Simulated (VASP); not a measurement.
Crystal: ErSe.

```
CELL_PARAMETERS angstrom
0.00000 2.83742 2.83742
2.83742 0.00000 2.83742
2.83742 2.83742 0.00000
ATOMIC_POSITIONS crystal
Er 0.00000 0.00000 0.00000
Se 0.50000 0.50000 0.50000
```

The cell comes from a database or a generator and needn't be the stable form of this composition.

```yaml
Program: VASP 6.6.1
Task: relaxation of cell and atoms
Functional: revTPSS
Potentials_or_basis: VASP PAW PBE potentials, release 64 (Er, Se)
Cutoff: 600 eV
k_mesh: 8 × 8 × 8
Occupations: gaussian, width 0.05 eV
Spin: collinear spin, ferromagnetic start
Starting_moments: "[3.0, 0.0] μB"
```

At the start: pressure 1.8 GPa; volume 22.84 Å³/atom.

Problem. Where does the relaxation end?

Solution. Over 4 steps the energy falls by 3.8 meV/atom and the volume is 23.51 Å³/atom (+2.9 %); space group Fm-3m (No. 225, to 0.05 Å); moment 2.39 μB per cell.

The path:
```tsv
step	energy change (eV)	largest force (eV/Å)	pressure (GPa)	volume (Å³)
1	0.0000	0.0000	1.83	45.69
2	-0.0067	0.0000	-0.74	47.44
3	-0.0077	0.0000	0.07	46.99
4	-0.0077	0.0000	0.02	47.03
```

Final structure:
```
CELL_PARAMETERS angstrom
0.00000 2.86491 2.86491
2.86491 0.00000 2.86491
2.86491 2.86491 0.00000
ATOMIC_POSITIONS crystal
Er 0.00000 0.00000 0.00000
Se 0.50000 0.50000 0.50000
```

Caveat: the magnetic or orbital state may not be the lowest; the PAW data sets were made with another functional, which shifts forces and pressure a little; without U or exact exchange the f levels are misplaced, which can close gaps and shift moments and volumes.

Time and hardware: the revTPSS cell relaxation behind this (2 atoms in its input) took 18 min (wall time) on one MPI rank of Intel Xeon Platinum 8259CL (Skylake/Cascade Lake). The command was `mpirun -np 1 vasp_std > vasp.out`. The host was shared, so the time is rough.
